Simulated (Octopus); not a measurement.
# NbC (Niobocarbide) (Fm-3m) in Octopus: reference runs

Reference runs on NbC (Niobocarbide): the cell as given.

All numbers are computed with Octopus 16.4; they aren't measurements. Logs are shortened: lines on timing, memory, paths and dates and some standing lists are left out, and cuts for length are marked.

### Step 1. The crystal as given

It takes space group Fm-3m (No. 225, cubic). The conventional cell has a = 4.469 Å, b = 4.469 Å, c = 4.469 Å, α = 90.00°, β = 90.00°, γ = 90.00°. Nb (site symmetry m-3m) is surrounded by 6 C at 2.23 Å. Around C (site symmetry m-3m) lie 6 Nb at 2.23 Å.

### Step 2. Single point, PBEsol

inp

```
CalculationMode = gs
UnitsOutput = eV_Angstrom
PeriodicDimensions = 3
ExperimentalFeatures = yes
PseudopotentialSet = pseudodojo_pbesol
%LatticeParameters
 1*angstrom | 1*angstrom | 1*angstrom
%
%LatticeVectors
 0 | 2.23455 | 2.23455
 2.23455 | 0 | 2.23455
 2.23455 | 2.23455 | 0
%
%ReducedCoordinates
 "Nb" | 0 | 0 | 0
 "C" | 0.5 | 0.5 | 0.5
%
%Spacing
 0.13167212*angstrom | 0.13167212*angstrom | 0.13167212*angstrom
%
DerivativesOrder = 8
%KPointsGrid
 10 | 10 | 10
%
KPointsUseSymmetries = yes
XCFunctional = gga_x_pbe_sol + gga_c_pbe_sol
SmearingFunction = fermi_dirac
Smearing = 0.05*eV
ExtraStates = 8
Eigensolver = chebyshev_filter
ConvRelDens = 3e-7
MaximumIter = 120
```

Potentials or basis: pseudodojo_pbesol (PseudoDojo 0.4, PBEsol).

Command:

```bash
> OMP_NUM_THREADS=1 octopus > out.log
```

out.log:

```text
Running octopus

[... 13 lines left out ...]

Input: [AllElectronType = no]
Input: [PseudopotentialSet = pseudodojo_pbesol]
Reading Coordinates from ReducedCoordinates block

****************************** Species *******************************
  Species 'Nb'
    type             : pseudopotential
    file             : 'Nb.upf'
    file format      : UPF2
    valence charge   : 13.0
    atomic number    :  41
    form on file     : kleinman-bylander
    lmax             : 2
    llocal           : -1
    projectors per l : 2
    total projectors : 6
    application form : kleinman-bylander
    orbitals         : 10
    bound orbitals   : 10

  Species 'C'
    type             : pseudopotential
    file             : 'C.upf'
    file format      : UPF2
    valence charge   : 4.0
    atomic number    :   6
    form on file     : kleinman-bylander
    lmax             : 1
    llocal           : -1
    projectors per l : 2
    total projectors : 4
    application form : kleinman-bylander
    orbitals         :  4
    bound orbitals   :  4

**********************************************************************

***************************** Symmetries *****************************
Space group No.  225
International: Fm-3m
Schoenflies: Oh^5
Info: The system has    48 symmorphic symmetries that can be used.
  Index                Rotation matrix                      Fractional translations
    1 :     1   0   0     0   1   0     0   0   1      0.000000    0.000000    0.000000
    2 :    -1   0   0     0  -1   0     0   0  -1      0.000000    0.000000    0.000000
    3 :     1   0  -1     1   0   0     1  -1   0      0.000000    0.000000    0.000000
    4 :    -1   0   1    -1   0   0    -1   1   0      0.000000    0.000000    0.000000
    5 :     0   1  -1     1   0  -1     0   0  -1      0.000000    0.000000    0.000000
    6 :     0  -1   1    -1   0   1     0   0   1      0.000000    0.000000    0.000000
[... 40 lines left out ...]
   47 :     0   1  -1    -1   1   0     0   1   0      0.000000    0.000000    0.000000
   48 :     0  -1   1     1  -1   0     0  -1   0      0.000000    0.000000    0.000000
Info: The system also has     0 nonsymmorphic symmetries (not used for electrons).
[... 245 lines left out ...]
      1       7      -41.281210    2.000000   ( 6.6E-05)
[... 23 lines left out ...]
     16       2       33.379988    0.000000   ( 1.6E-01)
     17       2       33.612058    0.000000   ( 1.0E-01)
     17      20       33.814534    0.000000   ( 1.4E-01)
     17      16       34.019234    0.000000   ( 1.6E-01)
     17       4       34.487256    0.000000   ( 1.7E-01)
     17       3       34.743046    0.000000   ( 1.7E-01)
     16       1       35.444161    0.000000   ( 7.8E-02)
     17       1       38.889782    0.000000   ( 1.6E-01)

Density of states:

--------------------%-------------------------------------------------
--------------------%-------------------------------------------------
--------------------%-------------------------------------------------
--------------------%-------------------------------------------------
--------------------%--------------------%----------------------------
--------------------%--------------------%-------%--------------------
%-------------------%--------------------%-------%--------------------
%-------------------%%-------------------%------%%--%----%------------
%-------------------%%------------%%----%%%---%%%%%%%%%-%%%-----------
%-------------------%%------------%%---%%%%%-%%%%%%%%%%%%%%%%%%%------
                                              ^

Fermi energy =    11.947336 eV

**********************************************************************

*********************** SCF CYCLE ITER #    2 ************************
 etot  = -1.85367585E+03 abs_ev   =  1.08E+01 rel_ev   =  6.97E-02
 ediff =        1.14E+00 abs_dens =  2.05E+00 rel_dens =  1.21E-01
Matrix vector products: 1175
Converged eigenvectors: 0
[... 127 lines left out ...]
*********************** SCF CYCLE ITER #   13 ************************
 etot  = -1.85861527E+03 abs_ev   =  3.68E-05 rel_ev   =  2.31E-07
 ediff =        1.62E-06 abs_dens =  1.35E-06 rel_dens =  7.95E-08
Matrix vector products: 1175
Converged eigenvectors: 0

#  State  KPoint  Eigenvalue [eV]  Occupation    Error
      1       1      -44.305038    2.000000   ( 9.7E-08)
      1       2      -44.294755    2.000000   ( 9.7E-08)
      1       3      -44.291330    2.000000   ( 5.2E-08)
      1       4      -44.278889    2.000000   ( 5.2E-08)
      1       5      -44.269884    2.000000   ( 5.3E-08)
      1       6      -44.267724    2.000000   ( 5.3E-08)
      1      10      -44.255315    2.000000   ( 5.3E-08)
      1       7      -44.249644    2.000000   ( 5.3E-08)
[... 23 lines left out ...]
     17       7       30.316116    0.000000   ( 4.8E-02)
     17       4       31.301720    0.000000   ( 4.2E-02)
     16       3       31.556323    0.000000   ( 3.0E-02)
     17       3       31.577231    0.000000   ( 4.7E-02)
     16       2       31.884286    0.000000   ( 3.9E-02)
     17       2       32.568300    0.000000   ( 4.6E-02)
     16       1       33.616678    0.000000   ( 6.6E-03)
     17       1       33.641716    0.000000   ( 4.1E-02)

Density of states:

---------------------%------------------------------------------------
---------------------%------------------------------------------------
---------------------%------------------------------------------------
---------------------%------------------------------------------------
---------------------%------------------------------------------------
---------------------%-----------------------%------------------------
---------------------%-----------------------%------%-----------------
%--------------------%-----------------------%-----%%--------%--------
%--------------------%-----------------%----%%%---%%%--%-----%%-------
%--------------------%-----------------%%--%%%%%%%%%%%%%%%%%%%%%%%----
                                                 ^

Fermi energy =    11.259577 eV

**********************************************************************

Info: SCF converged in   13 iterations

** Warning:
**   Some of the states are not fully converged!

Info: Number of matrix-vector products:      15275
Info: Finished writing information to 'restart/gs'.

Octopus emitted 17 warnings.
```

static/info:

```text
**

********************** Brillouin zone sampling ***********************
Dimensions of the k-point grid      = 10 10 10
Total number of k-points            = 1000
Number of symmetry-reduced k-points = 47
[... 942 lines left out ...]
      rel_energy =  2.37855015E-08 ( 0.00000000E+00)
      abs_dens =  1.35216667E-06 ( 0.00000000E+00)
      rel_dens =  7.95392158E-08 ( 3.00000000E-07)
      abs_evsum =  3.67983370E-05 ( 0.00000000E+00) [eV]
      rel_evsum =  2.31006500E-07 ( 0.00000000E+00)

Forces on the ions [eV/A]
 Ion                        x              y              z
   1        Nb   0.00000000E+00   0.00000000E+00   0.00000000E+00
   2         C   0.00000000E+00   0.00000000E+00   0.00000000E+00
 ----------------------------------------------------------
 Max abs force   0.00000000E+00   0.00000000E+00   0.00000000E+00
   Total force   0.00000000E+00   0.00000000E+00   0.00000000E+00
```

Wall time 4.2 min (1 thread of Arm Neoverse V2, shared host); peak memory 0.78 GiB.

Results:

| Property | Result |
| --- | --- |
| Free energy | -1858.6181 eV |
| Band gap on the k mesh | none (metal or under the smearing width) |
